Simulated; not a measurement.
# CdHg2 (I4/mmm): reference runs

How does CdHg2 come out in PBE? The cell is run as given and disturbed.

All numbers are computed with an electronic-structure code; they aren't measurements. Logs are shortened: lines on timing, memory, paths and dates and some standing lists are left out, and cuts for length are marked.

### Step 1. The crystal as given

It takes space group I4/mmm (No. 139, tetragonal). Conventional cell: a = 4.106 Å, b = 4.106 Å, c = 8.984 Å, α = 90.00°, β = 90.00°, γ = 90.00°. Around Hg (site symmetry 4mm) lie 5 Cd at 2.99 to 3.27 Å and 5 Hg at 3.00 to 3.27 Å. Cd (site symmetry 4/mmm) has 10 Hg at 2.99 to 3.27 Å as nearest neighbours.

The cell comes from a database or a generator and needn't be the stable form of this composition.

### Step 2. Single point, PBE

The input, input.yaml:

```yaml
crystal:
  lattice:
    - [-2.052865, 2.052865, 4.492229]
    - [2.052865, -2.052865, 4.492229]
    - [2.052865, 2.052865, -4.492229]
  atoms:
    - { symbol: Hg, position: [0.666719, 0.666719, 0.0] }
    - { symbol: Hg, position: [0.333281, 0.333281, 0.0] }
    - { symbol: Cd, position: [0.0, 0.0, 0.0] }
hamiltonian:
  xc: pbe
  pseudopotentials: { kind: paw }
kpoints:
  mp_grid: { grid: [9, 9, 9] }
scf:
  occupations: { method: fermi_dirac, width: 0.05 }
output:
  forces: true
  stress: true
  eigenvalues: true
  write_density: true
  write_potential: true
  elf: true
  volumetric_format: npy
```

Potentials or basis: built-in PAW.

Started as:

```console
$ dft run input.yaml --threads 2 --pin off --max-ram 5120MiB --backend cpu --events-out ev --progress --plain --runs-dir out
```

Output:

```text
Warning: RAYON_NUM_THREADS=2 ignored (pool sized by the plan → 2); use --threads N
Engine: dft, aarch64-unknown-linux-gnu
Pseudopotentials: kind: paw
Pseudopotential: Hg, paw, valence charge 20, recommended cutoff 420 eV (normal), Hg.paw
Pseudopotential: Cd, paw, valence charge 20, recommended cutoff 420 eV (normal), Cd.paw
Functional definition: PBE
  parameter kappa = 0.804
  parameter beta = 0.06672455060314922
  exchange = pbe_x(kappa = kappa, mu = beta*pi^2/3)
  correlation = pbe_c(beta = beta)
Crystal: 3 atoms, lattice volume = 75.726 Å³
Basis set: ecut = 420 eV, 1467 PW (Γ), exchange–correlation on 72×72×72 points (8 copies of the dense FFT grid, shifted against one another)
Bands: 36, of which v1, the nominal top of the filled ones, is band 30 counted from 1 (29 counted from 0)
Symmetry: 16 space group operations
Space group: I4/mmm (ITA 139), of the structure as read, at distance tolerance 4.2e-5 Å
k-points: 75 of 729
Non-local potential: Hg, projectors of the file, l = 0: 3, l = 1: 2, l = 2: 2, l = 3: 1
Non-local potential: Cd, projectors of the file, l = 0: 3, l = 1: 2, l = 2: 2, l = 3: 1
PAW form: soft (Blöchl's): semilocal exchange-correlation on the pseudo side does not see the compensation charge
PAW one-centre angular grid: Hg, 590 points (default); XC on 64 Gauss nodes
PAW one-centre angular grid: Cd, 590 points (default); XC on 64 Gauss nodes
Initial density: superposition of atomic densities (neutral atoms: chi_scale 0, normalization atom), corrected by the library's trained network
Initial wavefunctions: pseudopotential atomic-orbital guess
Functional: x = pbe(κ = 0.804, μ = 0.2195149727645171), c = pbe(β = 0.06672455060314922)
SCF iter   1: F=—  HF=-35881.284671 eV  |F-HF|=—  |Δ(HF+E_count)|=         —  Δρ=6.32e-4  dr2=2.08e-4  ethr=1.77e-3  ⟨swp⟩=6.3  Hψ=9891  notcnv=0  defer=8
preconditioner: auto → Kerker (q_TF=auto, 2.624 Å⁻¹)  [metal: Δε(μ)=0.028 eV  Ē_g=11.418 eV  σ=0.050 eV  W_gap=0.14  n_scr=30 (ndim 8)  ℏωp=25.6 eV  f_vac=0.000  D(μ)=1.56/eV (n_scr^D=10)]
SCF iter   2: F=—  HF=-35881.286195 eV  |F-HF|=—  |Δ(HF+E_count)|=   1.52e-3  Δρ=3.64e-4  dr2=6.76e-5  ethr=3.47e-7  ⟨swp⟩=2.7  Hψ=5660  notcnv=0  defer=17
SCF iter   3: F=—  HF=-35881.286276 eV  |F-HF|=—  |Δ(HF+E_count)|=   8.06e-5  Δρ=8.19e-5  dr2=4.80e-6  ethr=1.13e-7  ⟨swp⟩=2.0  Hψ=3688  notcnv=0  defer=17
SCF iter   4: F=—  HF=-35881.286280 eV  |F-HF|=—  |Δ(HF+E_count)|=   4.07e-6  Δρ=3.30e-5  dr2=7.97e-7  ethr=8.00e-9  ⟨swp⟩=2.0  Hψ=3865  notcnv=0  defer=17
iter 5 did not close the SCF: its close was put off for the readings that it lacked (scf_convergence_deferred on its scf_iter line)
SCF iter   5: F=-35881.286280 eV  HF=-35881.286280 eV  |F-HF|=7.31e-9  |Δ(HF+E_count)|=   3.84e-7  Δρ=9.96e-6  dr2=7.70e-8  ethr=1.33e-9  ⟨swp⟩=2.0  Hψ=4025  notcnv=0  defer=17
SCF iter   6: F=-35881.286280 eV  HF=-35881.286280 eV  |F-HF|=4.37e-11  |Δ(HF+E_count)|=   1.49e-8  Δρ=4.55e-6  dr2=1.49e-8  ethr=1.28e-10  ⟨swp⟩=8.3  Hψ=16800  notcnv=0
SCF 1 converged in 6 iterations: F = -35881.286280 eV  dr2 = 1.49e-8
SCF converged after 6 iterations
Free energy (F): -35881.286280 eV
Harris-Foulkes:  -35881.286280 eV  (|F-HF|=4.37e-11)
Internal energy: -35881.274073 eV  (E = F + TS)
E sigma→0 (E₀):  -35881.280177 eV
Entropy (-TS):   -0.012207 eV (-4.069 meV/atom)
Fermi energy:    13.106005 eV
--- Per-component energies (eV) ---
  E_band       = -1265.158042
  E_kinetic    = 1712.543751
  E_local      = -8460.908762  (includes V_loc(G=0)·N_el)
  E_nonlocal   = 176.334435
  E_hartree    = 3738.686357
  E_xc         = -617.861715
  E_vxc        = -746.501228  (∫ρ·V_xc dr)
  E_paw        = -23971.943865  (= ΣΔE_a)
  E_vpaw       = -1423.997890  (= ΣTr[D̂ρ^β])
  E_aug_tail   = 0.001897  (compensation charges beyond the density's cutoff)
  E_ewald      = -8458.126171
  E_smearing   = -0.012207  (= −TS)
  E_closure    = -0.000000  (closes the sum)
  Σ components = -35881.286280   (vs F -35881.286280, Δ=0.00e0)
--- Forces (eV/Å), atoms counted from 1 ---
  atom   1  Hg     0.00000000    -0.00000000     0.00387120
  atom   2  Hg    -0.00000000     0.00000000    -0.00387120
  atom   3  Cd    -0.00000000     0.00000000     0.00000000
  max |Σ_I F_I| component: 8.67e-19 eV/Å
--- Stress (GPa, compression-positive) ---
        0.013808       0.000000       0.000000
        0.000000       0.013808       0.000000
        0.000000       0.000000      -0.410847
  P = ⅓ Tr σ = -0.1277 GPa (-1.277 kbar)
--- Band table (eV; the first three rows and the last of 75) ---
  k-point 0: bands = ["-101.8149", "-101.8136", "-89.6062", "-50.6673", "-50.6673", "-50.6550", "-50.2864", "-50.2567", "-50.2464", "-50.2464", "-50.2376", "-50.2376", "4.2779", "4.3888", "4.4099", "4.5086", "4.5086", "4.7020", "5.8749", "5.9445", "6.1241", "6.1751", "6.1873", "6.1873", "6.3920", "6.3920", "6.6126", "6.8843", "13.4588", "14.1284", "16.3673", "16.5319", "17.5051", "17.5051", "17.6984", "17.6984"]
  k-point 1: bands = ["-101.8148", "-101.8137", "-89.6062", "-50.6674", "-50.6674", "-50.6549", "-50.2862", "-50.2573", "-50.2465", "-50.2447", "-50.2390", "-50.2375", "4.2796", "4.4107", "4.4143", "4.4646", "4.4945", "4.9220", "5.8267", "5.9378", "6.0007", "6.1622", "6.1880", "6.3955", "6.4056", "6.4370", "6.6119", "6.9296", "13.3446", "14.3740", "14.9992", "15.1763", "16.8100", "16.8909", "19.5259", "19.6187"]
  k-point 2: bands = ["-101.8147", "-101.8137", "-89.6062", "-50.6675", "-50.6674", "-50.6549", "-50.2857", "-50.2583", "-50.2470", "-50.2424", "-50.2411", "-50.2373", "4.2322", "4.3836", "4.4125", "4.4667", "4.4831", "5.3514", "5.8888", "6.0592", "6.0812", "6.1001", "6.2788", "6.3905", "6.4192", "6.6056", "6.6237", "6.9722", "12.4891", "13.3611", "15.2768", "15.2978", "15.6061", "15.6937", "18.1319", "22.0042"]
  k-point 74: bands = ["-101.8143", "-101.8142", "-89.6062", "-50.6674", "-50.6674", "-50.6546", "-50.2821", "-50.2616", "-50.2478", "-50.2478", "-50.2361", "-50.2360", "4.0941", "4.3440", "4.4388", "4.4568", "4.4586", "5.6541", "5.9317", "5.9977", "6.0341", "6.0726", "6.1457", "6.6351", "6.8279", "6.8413", "6.8709", "7.4446", "7.4471", "12.8227", "14.8135", "15.9876", "20.5548", "21.4530", "21.9252", "22.6616"]
```

It took 6.5 s on 2 threads of Arm Neoverse V2, shared host; peak memory 0.45 GiB.

What came out:

| Property | Result |
| --- | --- |
| Free energy | -35881.2863 eV |
| Pressure | -0.1 GPa |
| Largest force | 0.004 eV/Å |
| Band gap on the k mesh | none (metal or under the smearing width) |

Forces in eV/Å, atoms in the order of the input:
```
Hg   0.000  0.000  0.004
Hg   0.000  0.000 -0.004
Cd   0.000  0.000  0.000
```

Stress tensor (GPa, compression positive):
```
 0.01  0.00  0.00
 0.00  0.01  0.00
 0.00  0.00 -0.41
```

### Step 3. Single point, PBE (atoms moved at random, drawn with an rms of 0.05 Å)

The input, input.yaml:

```yaml
crystal:
  lattice:
    - [-2.052865, 2.052865, 4.492229]
    - [2.052865, -2.052865, 4.492229]
    - [2.052865, 2.052865, -4.492229]
  atoms:
    - { symbol: Hg, position: [0.6771, 0.660049, 0.01106] }
    - { symbol: Hg, position: [0.33124, 0.330023, 0.001985] }
    - { symbol: Cd, position: [-0.001167, 0.005123, -0.000456] }
hamiltonian:
  xc: pbe
  pseudopotentials: { kind: paw }
kpoints:
  mp_grid: { grid: [9, 9, 9] }
scf:
  occupations: { method: fermi_dirac, width: 0.05 }
output:
  forces: true
  stress: true
  eigenvalues: true
```

Potentials or basis: built-in PAW.

Started as:

```console
$ dft run input.yaml --threads 2 --pin off --max-ram 5120MiB --backend cpu --events-out ev --progress --plain --runs-dir out
```

Wall time 41 s (2 threads of Arm Neoverse V2, shared host); peak memory 0.96 GiB.

Results (log left out):

```yaml
Free_energy: -35881.2795 eV
Pressure: -0.1 GPa
Largest_force: 0.187 eV/Å
Band_gap_on_the_k_mesh: none (metal or under the smearing width)
```

Forces in eV/Å, atoms in the order of the input:
```
Hg   0.019 -0.061  0.085
Hg  -0.004  0.019  0.096
Cd  -0.016  0.042 -0.182
```

Stress tensor (GPa, compression positive):
```
 0.07 -0.02 -0.01
-0.02  0.04  0.05
-0.01  0.05 -0.29
```

Levels at points of the mesh, in eV from the Fermi level:
```
           k point  band 27  band 28  band 29  band 30  band 31  band 32  band 33  band 34
(0.00, 0.00, 0.00)    -6.49    -6.22     0.35     1.02     3.23     3.44     4.36     4.37
```
